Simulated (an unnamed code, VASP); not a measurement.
This is a calculation of FeO (Wuestite) for VASP 6.6.1.

The input INCAR:

```
ALGO = Normal ; EDIFF = 1E-7
ENCUT = 520 ; GGA = PE
ISIF = 2 ; ISMEAR = -1
ISPIN = 2 ; LASPH = T
LCHARG = F ; LMAXMIX = 4
LORBIT = 11 ; LREAL = F
LWAVE = F ; MAGMOM = 3 0
NBANDS = 18 ; NELM = 100
PREC = Accurate ; SIGMA = 0.05
```

KPOINTS

```
k-points
0
Gamma
  11 11 11
```

Contents of POSCAR:

```
FeO
1.0
    1.5188209023      0.8768916568      2.5195772846
   -1.5188209023      0.8768916568      2.5195772846
    0.0000000000     -1.7537833136      2.5195772846
Fe O
1 1
Direct
    0.0000000000      0.0000000000      0.0000000000
    0.5000000000      0.5000000000      0.5000000000
```

Potentials or basis: VASP PAW PBE potentials, release 64 (Fe, O).

Command:

```console
$ cat potpaw_PBE.64/Fe/POTCAR potpaw_PBE.64/O/POTCAR > POTCAR
$ mpirun -np 1 vasp_std > vasp.out
```

Task: Translate it to the unnamed code. Potentials there: unnamed-code PAW.

Result: As run (the cutoff follows the program's own potentials):

File input.yaml:

```yaml
crystal:
  lattice:
    - [1.5188209023, 0.8768916568, 2.5195772846]
    - [-1.5188209023, 0.8768916568, 2.5195772846]
    - [0.0, -1.7537833136, 2.5195772846]
  atoms:
    - { symbol: Fe, position: [0.0, 0.0, 0.0], spin: 3.0 }
    - { symbol: O, position: [0.5, 0.5, 0.5] }
hamiltonian:
  xc: pbe
  pseudopotentials: { kind: paw }
magnetization:
  spin_polarized: true
kpoints:
  mp_grid: { grid: [11, 11, 11] }
scf:
  occupations: { method: fermi_dirac, width: 0.05 }
output:
  forces: true
  stress: true
  eigenvalues: true
```

Potentials or basis: unnamed-code PAW.

Run with:

```console
$ dft run input.yaml --threads 1 --pin off --max-ram 3584MiB --backend cpu --events-out ev --progress --plain --runs-dir out
```

Both were run:

|  | VASP | unnamed code | unnamed code less VASP |
| --- | --- | --- | --- |
| gap on the k mesh at the Fermi level (eV) | none | none | - |
| pressure (GPa) | -1.1 | -1.2 | -0.12 |
| largest component of the traceless stress (GPa) | 0.67 | 0.63 | -0.037 |
| net moment per atom (μB) | 2.00 | 2.00 | 0.000 |
| size of the moment on the site where the two differ most (μB) | 3.62 | 3.45 | -0.167 |

Site moments also hang on the region over which each program counts them. A gap of «none» marks a metal or a gap that the smearing closes. The two sets of potentials don't hold the same shells in valence.

Caveats: a cell with one magnetic atom can't hold antiferromagnetic order, which such compounds often take; semilocal functionals often make such compounds metallic where correlation or magnetic order opens a gap, which also shifts bond lengths; the pressure holds a Pulay correction of +0.6 GPa for the finite cutoff (unnamed code). With open d or f shells a metallic result of PBE can be an artefact of self-interaction; +U or a hybrid may open a gap.

How long it took:

- unnamed code: 12 s of wall time on 1 thread of an Intel Xeon at 2.3 GHz, started by `dft run input.yaml --threads 1 --pin off --max-ram 3584MiB --backend cpu --events-out ev --progress --plain --runs-dir out`.

Each run was timed once on a host shared with other jobs, which can slow it. A run may also have computed things that aren't shown. The unnamed code was a development build.
